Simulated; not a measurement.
A plane-wave DFT run (scalar-relativistic PAW potentials unless the input names others): input and command.

```yaml
crystal:
  lattice:
    - [0.0, 2.73125, 2.73125]
    - [2.73125, 0.0, 2.73125]
    - [2.73125, 2.73125, 0.0]
  atoms:
    - { symbol: Ca, position: [0.0078101993, -0.0078101993, -0.0078101993] }
    - { symbol: F, position: [0.2417620137, 0.2582379863, 0.2582379863] }
    - { symbol: F, position: [0.7417620137, 0.7582379863, 0.7582379863] }
basis:
  ecutwfc: 420
kpoints:
  mp_grid: { grid: [8, 8, 8] }
hamiltonian:
  xc: pbe
  hubbard: { sites: [{ species: Ca, l: p, u_eff: 20.0 }] }
scf:
  occupations: { method: gaussian, width: 0.05 }
  max_iter: 80
output:
  forces: true
  eigenvalues: true
  stress: true
```

```bash
dft run input.yaml --threads 2 --pin off --max-ram 5120MiB --backend cpu --events-out ev --progress --plain --runs-dir out
```

Abridged log:
```
Basis set: ecut = 420 eV, 821 PW (Γ), exchange–correlation on 54×54×54 points (8 copies of the dense FFT grid, shifted against one another)
Bands: 16, of which v1, the nominal top of the filled ones, is band 12 counted from 1 (11 counted from 0)
Symmetry: 8 space group operations
k-points: 59 of 512 (time reversal used)
SCF iter   1: F=—  HF=-3436.996974 eV  |F-HF|=—  |Δ(HF+E_count)|=         —  Δρ=1.15e-1  dr2=6.37e0  ethr=3.10e-3  ⟨swp⟩=8.1  Hψ=6518  notcnv=0
SCF iter   2: F=—  HF=-3435.457700 eV  |F-HF|=—  |Δ(HF+E_count)|=    1.54e0  Δρ=7.08e-2  dr2=1.39e0  ethr=3.10e-3  ⟨swp⟩=4.0  Hψ=2810  notcnv=0
SCF iter   3: F=—  HF=-3435.109398 eV  |F-HF|=—  |Δ(HF+E_count)|=   3.48e-1  Δρ=1.37e-2  dr2=6.51e-2  ethr=3.10e-3  ⟨swp⟩=2.4  Hψ=1885  notcnv=0
SCF iter   4: F=—  HF=-3435.160653 eV  |F-HF|=—  |Δ(HF+E_count)|=   5.13e-2  Δρ=4.86e-3  dr2=7.11e-3  ethr=2.71e-4  ⟨swp⟩=2.6  Hψ=1774  notcnv=0
SCF iter   5: F=—  HF=-3435.170187 eV  |F-HF|=—  |Δ(HF+E_count)|=   9.53e-3  Δρ=4.50e-4  dr2=3.56e-5  ethr=2.96e-5  ⟨swp⟩=2.1  Hψ=1910  notcnv=0
SCF iter   6: F=—  HF=-3435.170218 eV  |F-HF|=—  |Δ(HF+E_count)|=   3.13e-5  Δρ=8.45e-5  dr2=1.99e-6  ethr=1.48e-7  ⟨swp⟩=2.2  Hψ=1632  notcnv=0
SCF iter   7: F=-3435.170218 eV  HF=-3435.170218 eV  |F-HF|=2.64e-8  |Δ(HF+E_count)|=   1.30e-7  Δρ=1.25e-5  dr2=5.16e-8  ethr=4.17e-10  ⟨swp⟩=6.5  Hψ=5885  notcnv=0
SCF 1 converged in 7 iterations: F = -3435.170218 eV  dr2 = 5.16e-8
SCF converged after 7 iterations
Free energy (F): -3435.170218 eV
Harris-Foulkes:  -3435.170218 eV  (|F-HF|=2.64e-8)
Internal energy: -3435.170218 eV  (E = F + TS)
E sigma→0 (E₀):  -3435.170218 eV
Fermi energy:    7.425283 eV
--- Forces (eV/Å), atoms counted from 1 ---
  atom   1  Ca     0.23322119     0.00000000     0.00000000
  atom   2  F     -0.11644387     0.00000000     0.00000000
  atom   3  F     -0.11644387     0.00000000     0.00000000
--- Stress (GPa, compression-positive) ---
        9.852770       0.000000       0.000000
        0.000000       9.880787       0.000000
        0.000000       0.000000       9.880787
  P = ⅓ Tr σ = 9.8714 GPa (98.714 kbar)
Occupation matrices written to <dir>
```

Task: What is wrong with this input?

Result: The fault is an enormous or negative U (hamiltonian.hubbard: not typed → {"sites": [{"species": "Ca", "l": "p", "u_eff": 20.0}]}, the first being the value of the sound run). Setting it back cures it. The run converged all the same, with an energy at zero smearing 1.5 eV/atom above the reference's (the Hamiltonian itself differs), pressure 9.87 GPa, largest force 0.233 eV/Å, gap on the mesh 6.77 eV, so convergence alone doesn't show that an input is right. A reference run from the same start on usual settings converged with pressure 2.49 GPa, largest force 0.381 eV/Å, gap on the mesh 7.28 eV.

The run took 1.4 s on 2 threads of Intel(R) Xeon(R) 6975P-C (Granite Rapids), with other jobs on the host, peak memory 0.38 GiB.